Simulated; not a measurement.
# Equation of state of YCu

```cif
data_structure
_symmetry_space_group_name_H-M 'Pm-3m'
_symmetry_Int_Tables_number 221
_cell_length_a 3.4581
_cell_length_b 3.4581
_cell_length_c 3.4581
_cell_angle_alpha 90.000
_cell_angle_beta 90.000
_cell_angle_gamma 90.000
_cell_volume 41.35
loop_
_atom_site_label
_atom_site_type_symbol
_atom_site_symmetry_multiplicity
_atom_site_Wyckoff_symbol
_atom_site_fract_x
_atom_site_fract_y
_atom_site_fract_z
_atom_site_occupancy
Y1 Y 1 a 0.00000 0.00000 0.00000 1
Cu1 Cu 1 b 0.50000 0.50000 0.50000 1
```

The runs use the primitive cell with vectors (3.458, 0.000, 0.000), (0.000, 3.458, 0.000), (0.000, 0.000, 3.458) Å, to which the k mesh refers.

Structure from Materials Project entry mp-712 (possibly hypothetical), not relaxed further.

All numbers are computed: DFT, r2SCAN, all-electron LAPW, scalar-relativistic; DFT, r2SCAN, PAW with the program's default frozen-core files, scalar-relativistic.

For LAPW: a Γ-centred 11×11×11 k mesh, Fermi–Dirac smearing of 0.03 eV, basis error target 1 meV/atom, no spin polarisation. PAW takes a cutoff of 500 eV at this cell (files made with PBE, cores remade for this functional). The runs share mesh, smearing and spin set-up. Plane-wave (PAW) pressures include the program's estimate of the Pulay term.

The cell above is scaled evenly, with fractional coordinates and shape held.

```
V/V(cell)  V (Å³/atom)  P, LAPW (GPa)  P, PAW (GPa)  free energy over the lowest listed, PAW (meV/atom)
   0.9405       19.447           5.53          5.50                                                20.9
   0.9700       20.057           2.70          2.68                                                 5.5
   1.0000       20.677           0.23          0.22                                                 0.0
   1.0300       21.297              ?             ?                                                   ?
   1.0600       21.918          -3.69         -3.69                                                14.2
```

Fill in the row V/V(cell) = 1.0300.

P, LAPW (GPa) = -1.88, P, PAW (GPa) = -1.89, free energy over the lowest listed, PAW (meV/atom) = 3.3.

What do Birch–Murnaghan fits to the pressures give?

LAPW: V0 = 20.74 Å³/atom, B0 = 75 GPa, B0′ = 4.2; PAW: V0 = 20.74 Å³/atom, B0 = 75 GPa, B0′ = 4.2.

PAW's V0 lies -0.02 % from the all-electron value and its B0 -0.1 %. Symmetry fixes shape and coordinates here, so this is the relaxed modulus.

Run times: 10 timed runs behind this (inputs of 2 atoms) needed 6.8 to 19 s of wall time each (median 15 s), on one thread (processor not recorded). The program was a development build.
